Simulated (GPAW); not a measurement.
DyAs in GPAW: convergence with plane-wave cutoff (eV)

DyAs:

```
Dy As
1.0
     0.00000    2.89000    2.89000
     2.89000    0.00000    2.89000
     2.89000    2.89000    0.00000
Dy As
1 1
Direct
  0.00000 0.00000 0.00000
  0.50000 0.50000 0.50000
```

| Item | Value |
| --- | --- |
| Program | GPAW 26.7.0 |
| Task | convergence study |
| Functional | r2SCAN |
| Potentials or basis | GPAW PAW data sets (gpaw-data 1.2.1) |
| Cutoff | 300 eV |
| Basis | pw |
| k mesh | 6 × 6 × 6 |
| Occupations | fermi-dirac, width 0.05 eV |
| Spin | collinear spin, ferromagnetic start |
| Starting moments | [5.0, 0.0] μB |

These are the settings of the first run; the series varies plane-wave cutoff (eV), with any setting tied to it.

Hardware: 1 thread of Arm Neoverse V2 (shared host).

| plane-wave cutoff (eV) | energy less the tightest run, at zero smearing (meV/atom) | pressure (GPa) | SCF cycles | CPU time (s) | peak memory (GiB) |
| --- | --- | --- | --- | --- | --- |
| 300 | 134.75 | 0.86 | 17 | 65 | 0.95 |
| 350 | 112.71 | 0.66 | 18 | 72 | 0.95 |
| 400 | 73.71 | 0.25 | 18 | 62 | 0.96 |
| 500 | 18.83 | 1.36 | 19 | 130 | 0.99 |
| 600 | 12.77 | 1.71 | 19 | 140 | 1 |
| 700 | 6.94 | 1.61 | 19 | 130 | 1 |
| 800 | 2.89 | 1.77 | 19 | 200 | 1 |
| 1000 | 1.39 | 1.77 | 19 | 280 | 1.1 |
| 1200 | 0.00 | 1.82 | 19 | 470 | 1.1 |

Against the tightest run, the pressure stays within 0.1 GPa from 800 on. Not settled before the last step: the energy (to 1 meV/atom). The tightest run that finished is the yardstick and may itself not be fully converged.

Caveat, for the tightest run too: one-centre terms of the f shell are cut off; the magnetic or orbital state may not be the lowest; the PAW data sets were made with another functional, which shifts forces and pressure a little. The state reached can hang on the start; a lower one may exist.
